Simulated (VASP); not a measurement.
Set up this calculation in VASP 6.6.1, as the native input.

```
Task                   : single point
Functional             : PBE
Potentials or basis    : VASP PAW PBE potentials, release 64 (Pt, Se, S)
Cutoff                 : 520 eV
k mesh                 : 9 × 9 × 4
Occupations            : gaussian, width 0.02 eV
Spin                   : no spin polarisation
Dipole correction      : no
Further INCAR settings : ALGO = Fast; EDIFF = 1e-06; NBANDS = 18
```

The structure of PtSeS lies in POSCAR:

```
PtSeS
1.0
    3.6277561095      0.0000000000      0.0000000000
   -1.8138780547      3.1417289496      0.0000000000
    0.0000000000      0.0000000000      6.4277709794
Pt Se S
1 1 1
Direct
    0.3333333333      0.6666666667      0.0069928359
    0.0000000000      0.0000000000      0.7959160870
    0.6666666667      0.3333333333      0.1970910771
```

The cell comes from a database or a generator and needn't be the stable form of this composition.

The cell isn't the ideal one: biaxial strain in the a-b plane, c and atoms relaxed: -1.0 %.

These files were run (other wordings do the same):

INCAR

```
SYSTEM = PtSeS
PREC = Accurate
ENCUT = 520
EDIFF = 1E-6
ISMEAR = 0
SIGMA = 0.02
LREAL = .FALSE.
LASPH = .TRUE.
NELM = 100
ALGO = Fast
ISIF = 2
LWAVE = .FALSE.
LCHARG = .FALSE.
GGA = PE
NBANDS = 18
```

KPOINTS

```
regular mesh
0
G
  9 9 4
  0 0 0
```

Potentials or basis: VASP PAW PBE potentials, release 64 (Pt, Se, S).

Command:

```sh
$ cat potpaw_PBE.64/Pt/POTCAR potpaw_PBE.64/Se/POTCAR potpaw_PBE.64/S/POTCAR > POTCAR
$ mpirun -np 1 vasp_std > vasp.out
```

Results of the run:

```json
{
  "Pressure": "0.8 GPa",
  "Largest force": "0.033 eV/Å",
  "Band gap on the k mesh": "1.21 eV, indirect (least direct gap 1.28 eV)"
}
```

Caveat: spin-orbit coupling is left out, which moves the levels of the heavy elements; an odd mesh through Γ misses points on the zone boundary, where band edges often lie; this functional lacks dispersion, which binds the layers, so the pressure and a relaxed spacing across them are unreliable.

Wall time 34 s on 1 thread of Intel(R) Xeon(R) Platinum 8488C (Sapphire Rapids), on a shared host, peak memory 0.22 GiB.
